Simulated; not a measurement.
Input file:

```yaml
crystal:
  lattice:
    - [3.1393032032, 0.0, 0.0]
    - [-1.5696516016, 2.7187163241, 0.0]
    - [0.0, 0.0, 25.4080758298]
  atoms:
    - { symbol: C, position: [0.3333333333, 0.6666666667, 0.3345393039] }
    - { symbol: Ta, position: [0.6666666667, 0.3333333333, 0.3849805562] }
    - { symbol: C, position: [0.0, 0.0, 0.4354218086] }
    - { symbol: Ta, position: [0.3333333333, 0.6666666667, 0.4866194037] }
    - { symbol: C, position: [0.6666666667, 0.3333333333, 0.5381617791] }
    - { symbol: Ta, position: [0.0, 0.0, 0.5829792586] }
    - { symbol: F, position: [0.5, 1.0, 0.6475256655] }
basis:
  ecutwfc: 420
kpoints:
  mp_grid: { grid: [9, 9, 1] }
hamiltonian:
  xc: pbesol
scf:
  occupations: { method: gaussian, width: 0.1 }
output:
  forces: true
  eigenvalues: true
  write_density: true
  write_potential: true
  elf: true
  volumetric_format: npy
relax:
  adjacent_minimum: "off"
  f_tol: 0.03
  max_steps: 70
  constraints: [{ sites: [0, 1, 2] }]
efield:
  axis: 3
  dipole_correction: true
  ramp_width: 0.04
```

Command:
```bash
dft run input.yaml --threads 2 --pin off --max-ram 5120MiB --backend cpu --events-out ev --progress --plain --runs-dir out
```

The calculation used an electronic-structure code, DFT PBEsol, scalar-relativistic, plane waves, PAW.

Abridged output:

```
Pseudopotentials: kind: paw
Pseudopotential: C, paw, valence charge 4, recommended cutoff 420 eV (normal)
Pseudopotential: Ta, paw, valence charge 13, recommended cutoff 420 eV (normal)
Pseudopotential: F, paw, valence charge 7, recommended cutoff 420 eV (normal)
Functional definition: PBEsol
Crystal: 7 atoms, lattice volume = 216.855 Å³
Basis set: ecut = 420 eV, 4189 PW (Γ), exchange–correlation on 48×48×360 points (8 copies of the dense FFT grid, shifted against one another)
Bands: 36, of which v1, the nominal top of the filled ones, is band 29 counted from 1 (28 counted from 0)
Symmetry: 2 space group operations
Space group: Cm (ITA 8), of the structure as read, at distance tolerance 6.0e-5 Å
k-points: 25 of 81 (time reversal used)
Initial density: superposition of atomic densities (neutral atoms: chi_scale 0, normalization atom), corrected by the library's trained network
Initial wavefunctions: pseudopotential atomic-orbital guess
Functional: x = pbesol(κ = 0.804, μ = 0.12345679), c = pbesol(β = 0.046)
SCF iter   1: F=—  HF=-30960.223773 eV  |F-HF|=—  |Δ(HF+E_count)|=         —  Δρ=9.18e-3  dr2=1.40e0  ethr=1.77e-3  p=0.006 e·Å  D=5.08e-3 V/Å  ΔV_dip=-0.13 eV  dr2_dipole=5.04e-1  V_vac-E_F(+/−)=6.41/6.54 eV  ⟨swp⟩=8.0  Hψ=4820  notcnv=0
efield: sawtooth ramp at fractional position 0.9710 (placed from the atoms, in the widest stretch of the axis that holds none; the zero of the levels goes with the place), width 0.0400; the density the first Hamiltonian is built on has a dipole p = 0.006 e·Å; the dipole correction subtracts the counter field D = 5.08e-3 V/Å, which shifts the + side's vacuum level by -0.13 eV against the − side's; the planar-averaged density in the ramp window peaks in size at 1.6e-5 e/Å³
SCF iter   2: F=—  HF=-30960.170941 eV  |F-HF|=—  |Δ(HF+E_count)|=   5.28e-2  Δρ=5.46e-3  dr2=1.13e-1  ethr=1.77e-3  p=0.033 e·Å  D=2.72e-2 V/Å  ΔV_dip=-0.69 eV  dr2_dipole=2.60e-2  V_vac-E_F(+/−)=6.08/6.77 eV  ⟨swp⟩=2.0  Hψ=1435  notcnv=0  defer=44
SCF iter   3: F=—  HF=-30960.161611 eV  |F-HF|=—  |Δ(HF+E_count)|=   9.33e-3  Δρ=1.16e-3  dr2=5.14e-3  ethr=1.95e-4  p=0.037 e·Å  D=3.06e-2 V/Å  ΔV_dip=-0.78 eV  dr2_dipole=5.40e-4  V_vac-E_F(+/−)=5.99/6.76 eV  ⟨swp⟩=2.1  Hψ=1329  notcnv=0  defer=46
SCF iter   4: F=—  HF=-30960.161326 eV  |F-HF|=—  |Δ(HF+E_count)|=   2.85e-4  Δρ=4.73e-4  dr2=7.70e-4  ethr=8.86e-6  p=0.035 e·Å  D=2.95e-2 V/Å  ΔV_dip=-0.75 eV  dr2_dipole=3.44e-5  V_vac-E_F(+/−)=6.02/6.77 eV  ⟨swp⟩=2.4  Hψ=1337  notcnv=0  defer=45
SCF iter   5: F=—  HF=-30960.161342 eV  |F-HF|=—  |Δ(HF+E_count)|=   1.65e-5  Δρ=1.97e-4  dr2=1.41e-4  ethr=1.33e-6  p=0.036 e·Å  D=3.00e-2 V/Å  ΔV_dip=-0.76 eV  dr2_dipole=1.75e-5  V_vac-E_F(+/−)=6.02/6.78 eV  ⟨swp⟩=2.2  Hψ=1233  notcnv=0  defer=45
SCF iter   6: F=—  HF=-30960.161347 eV  |F-HF|=—  |Δ(HF+E_count)|=   4.65e-6  Δρ=6.65e-5  dr2=3.30e-5  ethr=2.44e-7  p=0.036 e·Å  D=2.99e-2 V/Å  ΔV_dip=-0.76 eV  dr2_dipole=1.97e-6  V_vac-E_F(+/−)=6.02/6.78 eV  ⟨swp⟩=2.0  Hψ=1265  notcnv=0  defer=45
SCF iter   7: F=-30960.161346 eV  HF=-30960.161348 eV  |F-HF|=1.40e-6  |Δ(HF+E_count)|=   7.93e-7  Δρ=1.84e-5  dr2=2.09e-6  ethr=3.88e-8  p=0.036 e·Å  D=3.00e-2 V/Å  ΔV_dip=-0.76 eV  dr2_dipole=6.21e-8  V_vac-E_F(+/−)=6.02/6.78 eV  ⟨swp⟩=22.0  Hψ=10241  notcnv=0
SCF 1 converged in 7 iterations: F = -30960.161346 eV  dr2 = 2.09e-6
  Residual-converged pass: ⟨swp⟩=1.0  Hψ=1000  notcnv=0  max |occ|·‖R‖ = 7.1e-9 eV (tolerance 1.0e-8 eV) dr2=2.09e-6  dr2_onsite=1.29e-8  max |Δocc| = 3.1e-10
relax step   1: F+E_penalty+E_count = -30960.16134627 eV  Δ(F+E_penalty+E_count) = +0.000e0 eV  max|allowed force component| = 1.482e0 eV/Å  Δτ_max = 0.0000 Å  (7 SCF iters, dr2 threshold 2.25e-5 eV, accepted)
Initial density: handed on by an earlier stage of this run
Initial wavefunctions: those handed on with the density
SCF iter   1: F=—  HF=-30960.332900 eV  |F-HF|=—  |Δ(HF+E_count)|=         —  Δρ=7.60e-3  dr2=5.24e-1  ethr=9.74e-4  p=0.036 e·Å  D=3.00e-2 V/Å  ΔV_dip=-0.76 eV  dr2_dipole=2.56e-1  V_vac-E_F(+/−)=5.99/6.75 eV  ⟨swp⟩=1.7  Hψ=3340  notcnv=0  defer=43
efield: sawtooth ramp at fractional position 0.9710 (handed on by an earlier solve), width 0.0400; the density the first Hamiltonian is built on has a dipole p = 0.036 e·Å; the dipole correction subtracts the counter field D = 3.00e-2 V/Å, which shifts the + side's vacuum level by -0.76 eV against the − side's; the planar-averaged density in the ramp window peaks in size at 4.4e-6 e/Å³
SCF iter   2: F=—  HF=-30960.274430 eV  |F-HF|=—  |Δ(HF+E_count)|=   5.85e-2  Δρ=5.22e-3  dr2=4.44e-2  ethr=9.03e-4  p=0.118 e·Å  D=9.86e-2 V/Å  ΔV_dip=-2.51 eV  dr2_dipole=1.50e-3  V_vac-E_F(+/−)=4.30/6.80 eV  ⟨swp⟩=3.4  Hψ=1660  notcnv=0  defer=43
SCF iter   3: F=—  HF=-30960.267240 eV  |F-HF|=—  |Δ(HF+E_count)|=   7.19e-3  Δρ=2.81e-3  dr2=9.61e-3  ethr=7.66e-5  p=0.097 e·Å  D=8.12e-2 V/Å  ΔV_dip=-2.06 eV  dr2_dipole=6.13e-6  V_vac-E_F(+/−)=4.74/6.80 eV  ⟨swp⟩=3.0  Hψ=1720  notcnv=0  defer=45
SCF iter   4: F=—  HF=-30960.264395 eV  |F-HF|=—  |Δ(HF+E_count)|=   2.85e-3  Δρ=3.61e-4  dr2=3.56e-4  ethr=1.66e-5  p=0.104 e·Å  D=8.71e-2 V/Å  ΔV_dip=-2.21 eV  dr2_dipole=1.85e-5  V_vac-E_F(+/−)=4.59/6.80 eV  ⟨swp⟩=2.9  Hψ=1305  notcnv=0  defer=45
SCF iter   5: F=—  HF=-30960.264477 eV  |F-HF|=—  |Δ(HF+E_count)|=   8.20e-5  Δρ=1.10e-4  dr2=6.69e-5  ethr=1.72e-7  p=0.104 e·Å  D=8.69e-2 V/Å  ΔV_dip=-2.21 eV  dr2_dipole=1.35e-6  V_vac-E_F(+/−)=4.59/6.80 eV  ⟨swp⟩=25.0  Hψ=11728  notcnv=0
SCF iter   6: F=-30960.264487 eV  HF=-30960.264489 eV  |F-HF|=2.04e-6  |Δ(HF+E_count)|=   1.15e-5  Δρ=3.78e-5  dr2=3.63e-6  ethr=1.15e-7  p=0.104 e·Å  D=8.72e-2 V/Å  ΔV_dip=-2.22 eV  dr2_dipole=9.27e-8  V_vac-E_F(+/−)=4.58/6.80 eV  ⟨swp⟩=18.3  Hψ=10973  notcnv=0
SCF 2 converged in 6 iterations: F = -30960.264487 eV  dr2 = 3.63e-6
relax step   2: F+E_penalty+E_count = -30960.26448657 eV  Δ(F+E_penalty+E_count) = -1.031e-1 eV  max|allowed force component| = 7.491e-1 eV/Å  Δτ_max = 0.1939 Å  (6 SCF iters, dr2 threshold 1.00e-4 eV, accepted)
SCF iter   1: F=—  HF=-30960.306274 eV  |F-HF|=—  |Δ(HF+E_count)|=         —  Δρ=3.30e-3  dr2=1.96e-2  ethr=2.07e-3  p=0.104 e·Å  D=8.72e-2 V/Å  ΔV_dip=-2.22 eV  dr2_dipole=1.78e-3  V_vac-E_F(+/−)=4.59/6.80 eV  ⟨swp⟩=3.5  Hψ=1907  notcnv=0  defer=44
efield: sawtooth ramp at fractional position 0.9710 (handed on by an earlier solve), width 0.0400; the density the first Hamiltonian is built on has a dipole p = 0.104 e·Å; the dipole correction subtracts the counter field D = 8.72e-2 V/Å, which shifts the + side's vacuum level by -2.22 eV against the − side's; the planar-averaged density in the ramp window peaks in size at 3.3e-6 e/Å³
SCF iter   2: F=—  HF=-30960.299190 eV  |F-HF|=—  |Δ(HF+E_count)|=   7.08e-3  Δρ=1.51e-3  dr2=3.46e-3  ethr=3.38e-5  p=0.089 e·Å  D=7.44e-2 V/Å  ΔV_dip=-1.89 eV  dr2_dipole=3.07e-5  V_vac-E_F(+/−)=4.90/6.79 eV  ⟨swp⟩=3.0  Hψ=1671  notcnv=0  defer=44
SCF iter   3: F=—  HF=-30960.298655 eV  |F-HF|=—  |Δ(HF+E_count)|=   5.35e-4  Δρ=4.89e-4  dr2=4.50e-4  ethr=5.97e-6  p=0.092 e·Å  D=7.65e-2 V/Å  ΔV_dip=-1.94 eV  dr2_dipole=6.93e-7  V_vac-E_F(+/−)=4.84/6.79 eV  ⟨swp⟩=2.8  Hψ=1294  notcnv=0  defer=44
   ...
SCF iter   3: F=—  HF=-30960.366282 eV  |F-HF|=—  |Δ(HF+E_count)|=   1.86e-3  Δρ=1.45e-3  dr2=3.80e-3  ethr=1.66e-5  p=0.105 e·Å  D=8.72e-2 V/Å  ΔV_dip=-2.22 eV  dr2_dipole=3.15e-5  V_vac-E_F(+/−)=4.54/6.75 eV  ⟨swp⟩=3.2  Hψ=1833  notcnv=0  defer=42
SCF iter   4: F=—  HF=-30960.365408 eV  |F-HF|=—  |Δ(HF+E_count)|=   8.74e-4  Δρ=4.01e-4  dr2=4.23e-4  ethr=6.56e-6  p=0.103 e·Å  D=8.60e-2 V/Å  ΔV_dip=-2.19 eV  dr2_dipole=4.40e-5  V_vac-E_F(+/−)=4.56/6.75 eV  ⟨swp⟩=2.0  Hψ=1256  notcnv=0  defer=42
SCF iter   5: F=—  HF=-30960.365207 eV  |F-HF|=—  |Δ(HF+E_count)|=   2.02e-4  Δρ=9.83e-5  dr2=2.99e-5  ethr=7.30e-7  p=0.103 e·Å  D=8.59e-2 V/Å  ΔV_dip=-2.18 eV  dr2_dipole=3.26e-6  V_vac-E_F(+/−)=4.56/6.75 eV  ⟨swp⟩=2.3  Hψ=1428  notcnv=0  defer=42
SCF iter   6: F=-30960.365204 eV  HF=-30960.365205 eV  |F-HF|=9.91e-7  |Δ(HF+E_count)|=   1.90e-6  Δρ=1.63e-5  dr2=1.53e-6  ethr=6.33e-9  p=0.103 e·Å  D=8.59e-2 V/Å  ΔV_dip=-2.18 eV  dr2_dipole=1.24e-7  V_vac-E_F(+/−)=4.56/6.75 eV  ⟨swp⟩=25.0  Hψ=11015  notcnv=0
SCF 5 converged in 6 iterations: F = -30960.365204 eV  dr2 = 1.53e-6
  Residual-converged pass: ⟨swp⟩=1.0  Hψ=1000  notcnv=0  max |occ|·‖R‖ = 7.0e-9 eV (tolerance 1.0e-8 eV) dr2=1.53e-6  dr2_onsite=9.25e-9  max |Δocc| = 7.6e-11
relax step   5: F+E_penalty+E_count = -30960.36520372 eV  Δ(F+E_penalty+E_count) = -3.471e-2 eV  max|allowed force component| = 1.611e-1 eV/Å  Δτ_max = 0.1950 Å  (6 SCF iters, dr2 threshold 3.67e-6 eV, accepted)
SCF iter   1: F=—  HF=-30960.410989 eV  |F-HF|=—  |Δ(HF+E_count)|=         —  Δρ=5.89e-3  dr2=1.28e-1  ethr=2.57e-4  p=0.103 e·Å  D=8.59e-2 V/Å  ΔV_dip=-2.18 eV  dr2_dipole=3.72e-2  V_vac-E_F(+/−)=4.55/6.73 eV  ⟨swp⟩=2.0  Hψ=3502  notcnv=0  defer=40
efield: sawtooth ramp at fractional position 0.9710 (handed on by an earlier solve), width 0.0400; the density the first Hamiltonian is built on has a dipole p = 0.103 e·Å; the dipole correction subtracts the counter field D = 8.59e-2 V/Å, which shifts the + side's vacuum level by -2.18 eV against the − side's; the planar-averaged density in the ramp window peaks in size at 3.5e-6 e/Å³
SCF iter   2: F=—  HF=-30960.395732 eV  |F-HF|=—  |Δ(HF+E_count)|=   1.53e-2  Δρ=2.11e-3  dr2=7.85e-3  ethr=2.20e-4  p=0.122 e·Å  D=1.01e-1 V/Å  ΔV_dip=-2.58 eV  dr2_dipole=5.55e-5  V_vac-E_F(+/−)=4.17/6.75 eV  ⟨swp⟩=2.2  Hψ=1401  notcnv=0  defer=40
SCF iter   3: F=—  HF=-30960.393494 eV  |F-HF|=—  |Δ(HF+E_count)|=   2.24e-3  Δρ=7.53e-4  dr2=2.34e-3  ethr=1.35e-5  p=0.117 e·Å  D=9.76e-2 V/Å  ΔV_dip=-2.48 eV  dr2_dipole=5.61e-4  V_vac-E_F(+/−)=4.26/6.74 eV  ⟨swp⟩=3.0  Hψ=1577  notcnv=0  defer=40
SCF iter   4: F=—  HF=-30960.393262 eV  |F-HF|=—  |Δ(HF+E_count)|=   2.32e-4  Δρ=2.77e-4  dr2=2.48e-4  ethr=4.04e-6  p=0.118 e·Å  D=9.87e-2 V/Å  ΔV_dip=-2.51 eV  dr2_dipole=5.72e-5  V_vac-E_F(+/−)=4.23/6.74 eV  ⟨swp⟩=2.0  Hψ=1199  notcnv=0  defer=40
SCF iter   5: F=—  HF=-30960.393210 eV  |F-HF|=—  |Δ(HF+E_count)|=   5.23e-5  Δρ=6.80e-5  dr2=2.34e-5  ethr=4.28e-7  p=0.119 e·Å  D=9.90e-2 V/Å  ΔV_dip=-2.51 eV  dr2_dipole=6.33e-6  V_vac-E_F(+/−)=4.23/6.74 eV  ⟨swp⟩=2.1  Hψ=1216  notcnv=0  defer=40
SCF iter   6: F=-30960.393210 eV  HF=-30960.393211 eV  |F-HF|=2.27e-7  |Δ(HF+E_count)|=   7.77e-7  Δρ=1.09e-5  dr2=5.12e-7  ethr=1.98e-8  p=0.119 e·Å  D=9.90e-2 V/Å  ΔV_dip=-2.52 eV  dr2_dipole=8.28e-8  V_vac-E_F(+/−)=4.23/6.74 eV  ⟨swp⟩=24.8  Hψ=10889  notcnv=0
SCF 6 converged in 6 iterations: F = -30960.393210 eV  dr2 = 5.12e-7
  Residual-converged pass: ⟨swp⟩=1.1  Hψ=1002  notcnv=0  max |occ|·‖R‖ = 7.1e-9 eV (tolerance 1.0e-8 eV) dr2=5.12e-7  dr2_onsite=5.31e-9  max |Δocc| = 5.2e-11
relax step   6: F+E_penalty+E_count = -30960.39321042 eV  Δ(F+E_penalty+E_count) = -2.801e-2 eV  max|allowed force component| = 1.569e-1 eV/Å  Δτ_max = 0.1950 Å  (6 SCF iters, dr2 threshold 1.15e-5 eV, accepted)
SCF iter   1: F=—  HF=-30960.416750 eV  |F-HF|=—  |Δ(HF+E_count)|=         —  Δρ=4.86e-3  dr2=4.28e-2  ethr=1.21e-3  p=0.119 e·Å  D=9.91e-2 V/Å  ΔV_dip=-2.52 eV  dr2_dipole=2.77e-3  V_vac-E_F(+/−)=4.22/6.73 eV  ⟨swp⟩=4.5  Hψ=2228  notcnv=0  defer=48
efield: sawtooth ramp at fractional position 0.9710 (handed on by an earlier solve), width 0.0400; the density the first Hamiltonian is built on has a dipole p = 0.119 e·Å; the dipole correction subtracts the counter field D = 9.91e-2 V/Å, which shifts the + side's vacuum level by -2.52 eV against the − side's; the planar-averaged density in the ramp window peaks in size at 2.8e-6 e/Å³
SCF iter   2: F=—  HF=-30960.406577 eV  |F-HF|=—  |Δ(HF+E_count)|=   1.02e-2  Δρ=1.46e-3  dr2=3.04e-3  ethr=7.38e-5  p=0.118 e·Å  D=9.82e-2 V/Å  ΔV_dip=-2.50 eV  dr2_dipole=8.01e-9  V_vac-E_F(+/−)=4.24/6.74 eV  ⟨swp⟩=2.8  Hψ=1556  notcnv=0  defer=48
SCF iter   3: F=—  HF=-30960.405383 eV  |F-HF|=—  |Δ(HF+E_count)|=   1.19e-3  Δρ=3.01e-4  dr2=2.21e-4  ethr=5.25e-6  p=0.119 e·Å  D=9.90e-2 V/Å  ΔV_dip=-2.52 eV  dr2_dipole=9.03e-6  V_vac-E_F(+/−)=4.22/6.73 eV  ⟨swp⟩=2.4  Hψ=1411  notcnv=0  defer=48
SCF iter   4: F=—  HF=-30960.405343 eV  |F-HF|=—  |Δ(HF+E_count)|=   4.02e-5  Δρ=7.93e-5  dr2=1.94e-5  ethr=3.80e-7  p=0.118 e·Å  D=9.86e-2 V/Å  ΔV_dip=-2.50 eV  dr2_dipole=4.50e-7  V_vac-E_F(+/−)=4.23/6.73 eV  ⟨swp⟩=3.0  Hψ=1705  notcnv=0  defer=48
SCF iter   5: F=-30960.405340 eV  HF=-30960.405343 eV  |F-HF|=2.16e-6  |Δ(HF+E_count)|=   5.55e-7  Δρ=2.44e-5  dr2=3.98e-6  ethr=1.88e-8  p=0.118 e·Å  D=9.86e-2 V/Å  ΔV_dip=-2.50 eV  dr2_dipole=2.10e-9  V_vac-E_F(+/−)=4.23/6.73 eV  ⟨swp⟩=24.8  Hψ=11414  notcnv=0
SCF 7 converged in 5 iterations: F = -30960.405340 eV  dr2 = 3.98e-6
relax step   7: F+E_penalty+E_count = -30960.40534041 eV  Δ(F+E_penalty+E_count) = -1.213e-2 eV  max|allowed force component| = 6.316e-2 eV/Å  Δτ_max = 0.1440 Å  (5 SCF iters, dr2 threshold 1.09e-5 eV, accepted)
SCF iter   1: F=—  HF=-30960.405895 eV  |F-HF|=—  |Δ(HF+E_count)|=         —  Δρ=6.69e-4  dr2=2.75e-3  ethr=1.18e-5  p=0.118 e·Å  D=9.86e-2 V/Å  ΔV_dip=-2.50 eV  dr2_dipole=9.45e-4  V_vac-E_F(+/−)=4.23/6.73 eV  ⟨swp⟩=2.4  Hψ=1858  notcnv=0  defer=16
efield: sawtooth ramp at fractional position 0.9710 (handed on by an earlier solve), width 0.0400; the density the first Hamiltonian is built on has a dipole p = 0.118 e·Å; the dipole correction subtracts the counter field D = 9.86e-2 V/Å, which shifts the + side's vacuum level by -2.50 eV against the − side's; the planar-averaged density in the ramp window peaks in size at 3.2e-6 e/Å³
SCF iter   2: F=—  HF=-30960.405657 eV  |F-HF|=—  |Δ(HF+E_count)|=   2.39e-4  Δρ=2.24e-4  dr2=1.56e-4  ethr=4.73e-6  p=0.120 e·Å  D=1.00e-1 V/Å  ΔV_dip=-2.55 eV  dr2_dipole=2.23e-5  V_vac-E_F(+/−)=4.18/6.73 eV  ⟨swp⟩=2.0  Hψ=1366  notcnv=0  defer=18
SCF iter   3: F=—  HF=-30960.405644 eV  |F-HF|=—  |Δ(HF+E_count)|=   1.27e-5  Δρ=1.09e-4  dr2=3.21e-5  ethr=2.69e-7  p=0.120 e·Å  D=1.00e-1 V/Å  ΔV_dip=-2.54 eV  dr2_dipole=3.90e-6  V_vac-E_F(+/−)=4.19/6.73 eV  ⟨swp⟩=3.1  Hψ=1727  notcnv=0  defer=18
SCF iter   4: F=—  HF=-30960.405518 eV  |F-HF|=—  |Δ(HF+E_count)|=   1.26e-4  Δρ=1.47e-5  dr2=1.41e-6  ethr=5.53e-8  p=0.120 e·Å  D=1.00e-1 V/Å  ΔV_dip=-2.55 eV  dr2_dipole=3.78e-7  V_vac-E_F(+/−)=4.18/6.73 eV  ⟨swp⟩=2.5  Hψ=1537  notcnv=0  defer=18
SCF iter   5: F=—  HF=-30960.405519 eV  |F-HF|=—  |Δ(HF+E_count)|=   4.75e-7  Δρ=4.82e-6  dr2=1.00e-7  ethr=2.44e-9  p=0.120 e·Å  D=1.00e-1 V/Å  ΔV_dip=-2.55 eV  dr2_dipole=1.10e-9  V_vac-E_F(+/−)=4.18/6.73 eV  ⟨swp⟩=2.5  Hψ=1358  notcnv=0  defer=18
SCF iter   6: F=-30960.405519 eV  HF=-30960.405519 eV  |F-HF|=4.30e-8  |Δ(HF+E_count)|=   4.73e-8  Δρ=2.07e-6  dr2=1.81e-8  ethr=1.72e-10  p=0.120 e·Å  D=1.00e-1 V/Å  ΔV_dip=-2.55 eV  dr2_dipole=7.31e-10  V_vac-E_F(+/−)=4.18/6.73 eV  ⟨swp⟩=18.8  Hψ=8351  notcnv=0
SCF 8 converged in 6 iterations: F = -30960.405519 eV  dr2 = 1.81e-8
relax step   8: F+E_penalty+E_count = -30960.40551899 eV  Δ(F+E_penalty+E_count) = -1.786e-4 eV  max|allowed force component| = 2.624e-2 eV/Å  Δτ_max = 0.0155 Å  (6 SCF iters, accepted)
WARN: The output density's exchange-correlation potential varies sharply where the density is thin. Do not read a vacuum level from v_tot or v_xc, or from such a field of the output density. On a cell that repeats whose density bears no net charge and no dipole along the vacuum's axis use v_es (v_loc + v_h of the components); under efield.dipole_correction with no amplitude use v_es + v_field, which holds any external_charges[].barrier, or the levels of the report's work_function block, which leave it out; under a non-zero efield.amplitude the vacuum is tilted and has no level; on a cell that repeats and bears such a dipole with no correction it is tilted too, and efield.dipole_correction wi ...
SCF converged after 6 iterations
Free energy (F): -30960.405519 eV
Harris-Foulkes:  -30960.405519 eV  (|F-HF|=4.30e-8)
Internal energy: -30960.381795 eV  (E = F + TS)
E sigma→0 (E₀):  -30960.393657 eV
Entropy (-TS):   -0.023724 eV (-3.389 meV/atom)
Fermi energy:    2.707935 eV
Dipole field:    D = 0.100340 V/Å  (p = 0.120249 e·Å, saw-weighted, corrected)
Work function:   Φ+ = 4.1819 eV   Φ− = 6.7314 eV
Levels:          The Fermi level and band energies are counted from a zero that moves with the ramp; work functions are not
--- Per-component energies (eV) ---
  E_band       = -1118.844363
  E_kinetic    = 1563.326898
  E_local      = -68412.745053  (includes V_loc(G=0)·N_el)
  E_nonlocal   = 205.909533
  E_hartree    = 33422.424901
  E_xc         = -871.598341
  E_vxc        = -889.293484  (∫ρ·V_xc dr)
  E_paw        = -25295.914238  (= ΣΔE_a)
  E_vpaw       = -430.532539  (= ΣTr[D̂ρ^β])
  E_aug_tail   = 0.002476  (compensation charges beyond the density's cutoff)
  E_efield     = 0.006033  (sawtooth field / dipole correction)
  E_vefield    = -0.378602  (∫n·V_field dr)
  E_ewald      = 28427.459314
  E_core_change = 0.746684  (= ΣΔE_core)
  E_smearing   = -0.023724  (= −TS)
--- Forces (eV/Å), atoms counted from 1 ---
  atom   1  C      0.00000000     0.00014180     3.05234678
  atom   2  Ta     0.00000000     0.00015916    -3.67769856
  atom   3  C      0.00000000     0.00521568     0.63043939
  atom   4  Ta     0.00000000     0.00714191    -0.00527493
  atom   5  C      0.00000000    -0.00530338     0.01187610
  atom   6  Ta     0.00000000    -0.00887321    -0.02623973
  atom   7  F      0.00000000     0.00156839     0.01446961
--- Band table (eV; the first three rows and the last of 25) ---
  k-point 0: bands = ["-66.3909", "-65.8489", "-64.9018", "-33.2047", "-32.6288", "-32.6287", "-32.5027", "-32.1826", "-32.1825", "-31.4949", "-31.2326", "-31.2325", "-23.0410", "-11.3210", "-9.5966", "-7.1184", "-5.4549", "-4.4755", "-4.4720", "-3.6299", "-2.1826", "-2.1790", "-1.4094", "-0.5742", "-0.5723", "0.9506", "1.7608", "1.7633", "2.7569", "2.7631", "3.1566", "3.9333", "4.0640", "4.0668", "4.8273", "5.2257"]
  k-point 1: bands = ["-66.3871", "-65.8451", "-64.8980", "-33.1868", "-32.7058", "-32.6444", "-32.4873", "-32.2506", "-32.1978", "-31.4852", "-31.3004", "-31.2479", "-23.0198", "-11.0617", "-9.4638", "-6.9953", "-5.4561", "-4.6668", "-4.4833", "-3.5533", "-2.4182", "-2.0761", "-1.2753", "-1.0747", "-0.6268", "0.6920", "1.2780", "1.9009", "2.2514", "2.6844", "3.4367", "3.8712", "4.2663", "4.5144", "4.9365", "5.2816"]
  k-point 2: bands = ["-66.3776", "-65.8354", "-64.8883", "-33.1425", "-32.8840", "-32.6836", "-32.4713", "-32.4073", "-32.2360", "-31.4725", "-31.4573", "-31.2864", "-22.9699", "-10.3872", "-9.2070", "-6.7814", "-5.3227", "-5.0556", "-4.5259", "-3.4096", "-2.7687", "-2.1053", "-1.9071", "-1.1387", "-0.7261", "-0.1162", "0.9331", "1.9747", "2.0998", "2.9756", "3.2846", "4.0421", "4.4228", "4.9872", "5.3545", "5.6897"]
  k-point 24: bands = ["-66.3619", "-65.8196", "-64.8724", "-33.0901", "-33.0679", "-32.8322", "-32.6042", "-32.4181", "-32.3738", "-31.6586", "-31.4329", "-31.4166", "-22.8960", "-9.2730", "-8.8751", "-6.2871", "-5.5114", "-5.0165", "-4.8579", "-3.7810", "-2.9737", "-2.2230", "-2.0571", "-1.8380", "-1.3916", "-0.1724", "0.8845", "1.6407", "2.2908", "3.0313", "3.9875", "4.9502", "5.2645", "5.7989", "6.1763", "6.4811"]
--- Relaxed structure (8 steps of the walk, 8 accepted, 0 SCFs on fresh bases) ---
  F+E_penalty+E_count = -30960.40551899 eV   max|allowed force component| = 2.624e-2 eV/Å
  atoms:
    - { symbol: C, position: [0.33333333, 0.66666666, 0.3345393039] }
    - { symbol: Ta, position: [0.66666666665, 0.3333333333, 0.3849805562] }
    - { symbol: C, position: [0.0, 0.0, 0.4354218086] }
    - { symbol: Ta, position: [0.33330553, 0.66661107, 0.48515142] }
    - { symbol: C, position: [0.66704558, 0.33409116, 0.53790743] }
    - { symbol: Ta, position: [0.00057979, 0.00115959, 0.58494103] }
    - { symbol: F, position: [0.66679839, 1.33359678, 0.64081383] }
```

The relaxation met its thresholds.

It took 110 s on 2 threads of Arm Neoverse V1 (shared host), peak memory 0.53 GiB.

Spin–orbit coupling is left out, which can shift energies with elements as heavy as these.